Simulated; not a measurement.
PtAu:

```
Au Pt
1.0
     2.79914    0.00000    0.00000
    -1.39957    2.42412    0.00000
     0.00000    0.00000    4.83734
Au Pt
1 1
Direct
  0.00000 0.00000 0.50000
  0.66667 0.33333 0.00000
```

The cell comes from a database or a generator and needn't be the stable form of this composition.

Base run:

```yaml
Program: an electronic-structure code
Functional: PBEsol
Potentials_or_basis: all-electron LAPW, scalar-relativistic
Cutoff: 266 eV (chosen from the basis error)
Basis_error_allowed: 0.001 eV/atom
k_mesh: 11 × 11 × 6
Occupations: fermi-dirac, width 0.05 eV
Spin: no spin polarisation
```

Its results: pressure -5.1 GPa.

Q: The run is repeated on the same cell with these changes: functional from PBEsol to PBE. What comes out?

A: Pressure 4.4 GPa.

PBE binds less tightly than PBEsol, so the same cell stands under more pressure.

Of two timed runs behind this (inputs of 2 atoms), the shorter needed 2.3 min of wall time and the longer 2.6 min, on one thread of Intel Xeon at 2.5 GHz (Skylake/Cascade Lake). The hosts were shared, so the times are rough. The program was a development build.
